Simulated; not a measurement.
## CdAg: strain energy, fitted

CdAg, Pm-3m, a = 3.346 Å. The structure is a COD entry; whether it is the stable form wasn't checked. The program: r2SCAN, PAW, 500 eV, Γ-centred 16×16×16 mesh on 2 atoms, Gaussian smearing 0.10 eV; no spin polarisation. Series: equal strain along all axes, cell held, atoms fixed by symmetry; x is the strain in per cent. y is the free energy over the unstrained cell, V0 = 18.738 Å³/atom.

```
x (%) y (meV/atom)
 -6.0             ?
 -4.0         85.76
 -2.0         18.90
  0.0          0.00
  2.0         17.45
  4.0         62.17
  6.0        126.93
```

Task: Fit y = c2 x² + c3 x³ to the other rows, turn c2 into a modulus, and predict the missing energy.

Result: Least squares on the rows shown. y = 4.6194 x² − 0.18236 x³. In eV per unit strain² c2 is 46.19; the stiffness is B for this strain (E = 9/2 B V0 ε², shape held): 2 × 46.19 × 160.2 / (9 × 18.738) = 88 GPa. The unstrained cell keeps some stress along the strain, worth a slope of 0.50 meV/atom per %, which the form leaves out. At x = -6.0 the fit asked for gives 205.69 meV/atom. The run gave 215.14 meV/atom, so the fit is 9.45 meV/atom too low, 4.4 % of the span of the series, against an rms of 0.51 meV/atom on the fitted rows. The row lies outside the fitted range. With a term in x⁴ added, a fit to the same known rows predicts 206.35 meV/atom, no real gain.

Cost: 7 runs of about 1.6 core-minutes in all, on Oxide Virtual Turin-like Processor (Zen 5) (shared hosts).